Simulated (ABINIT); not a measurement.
Runs of ABINIT 10.8.3 (patched build) on Te2Pd (Merenskyite). It takes space group P-3m1 (No. 164, trigonal). Conventional cell: a = 4.037 Å, b = 4.037 Å, c = 5.126 Å, α = 90.00°, β = 90.00°, γ = 120.00°. Te (site symmetry 3m) has 3 Pd at 2.66 Å as nearest neighbours. Around Pd (site symmetry -3m) lie 6 Te at 2.66 Å. 

```tsv
task	level	potentials or basis	k mesh	cutoff (eV)	fine-grid cutoff	mesh quality	gap on the mesh (eV)	pressure (GPa)	largest force (eV/Å)
band structure	rPW86PBE	JTH PAW PBE v2.0	8 × 8 × 5	626	1224.51 eV	not flagged	none	14.0	(a)
band structure	LDA	JTH PAW LDA v2.0	8 × 8 × 5	626	1224.51 eV	not flagged	none	1.2	0.70
band structure	AM05	JTH PAW PBE v2.0	8 × 8 × 5	626	1224.51 eV	not flagged	none	(b)	(c)
band structure	PBEsol	JTH PAW PBE v2.0	8 × 8 × 5	626	1224.51 eV	not flagged	none	3.4	0.86
single point	r2SCAN	JTH PAW PBE v2.0	3 × 3 × 2	762	1360.57 eV	coarse	none	8.2	0.86
```

Alike in all rows: no spin polarisation; cell as given; smearing fermi-dirac 0.05 eV.

Question: Fill in the values left out.

Answer: (a) 1.44; (b) 3.2; (c) 0.75.

Caveats: some runs use coarse meshes; the cell's inner coordinates are idealised or old, which leaves forces on the atoms; the PAW data sets were made with another functional, which shifts forces and pressure a little (some runs); spin-orbit coupling is left out, which moves the levels of the heavy elements (some runs).

A k mesh can miss the band edges, and the runs leave out spin-orbit coupling on Pd, Te.

A gap of «none» marks a metal or a gap under the smearing width.

Wall-clock times with 3 atoms in the input: r2SCAN single point, 74 s; AM05 band structure, 3.8 min; PBEsol band structure, 4.1 min; LDA band structure, 4.4 min; rPW86PBE band structure, 5 min. They ran on one thread of Arm Neoverse V2. Launch command: `abinit run.abi > log 2>&1`. This isn't a like-for-like benchmark. The hosts were shared with other jobs, which can slow a run.
